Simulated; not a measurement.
A run of the program is set up as follows.

Contents of input.yaml:

```yaml
crystal:
  lattice:
    - [0.0, 2.9, 2.9]
    - [2.9, 0.0, 2.9]
    - [2.9, 2.9, 0.0]
  atoms:
    - { symbol: Sn, position: [0.5, 0.5, 0.5] }
    - { symbol: S, position: [0.0, 0.0, 0.0] }
hamiltonian:
  xc: pbe
  pseudopotentials: { kind: paw }
kpoints:
  mp_grid: { grid: [8, 8, 8] }
scf:
  occupations: { method: fermi_dirac, width: 0.05 }
output:
  forces: true
  stress: true
  eigenvalues: true
relax:
  f_tol: 0.01
  max_steps: 40
  cell: { stress_tol: 0.05 }
```

Potentials or basis: built-in PAW.

Run with:

```bash
$ dft run input.yaml --threads 2 --pin off --max-ram 5632MiB --backend cpu --events-out ev --progress --plain --runs-dir out
```

Question: Predict the relaxed volume.

Answer: 24.97 Å³/atom.

Question: Estimate the relaxed cell.

Answer: a = 4.133 Å, b = 4.133 Å, c = 4.133 Å, α = 60.00°, β = 60.00°, γ = 60.00°.

Question: Predict the band gap on the k mesh.

Answer: 0.52 eV, direct.

Question: Predict the space group after relaxing (to 0.05 Å).

Answer: Fm-3m (No. 225).

Final structure:
```
Sn S
1.0
     0.00000    2.92272    2.92272
     2.92272    0.00000    2.92272
     2.92272    2.92272    0.00000
Sn S
1 1
Cartesian
  2.9227 2.9227 2.9227
  0.0000 0.0000 0.0000
```

Caveat: the plane-wave basis is chosen anew once the cell has moved, so the energies of steps on either side of that aren't comparable; spin-orbit coupling is left out, which moves the levels of the heavy elements. A k mesh can miss the band edges.

Cost: the PBE cell relaxation behind this (2 atoms in its input) took 3.3 s of wall time on 2 threads of Arm Neoverse V1, with a peak memory of 0.32 GiB. The host was shared, and the program was a development build.
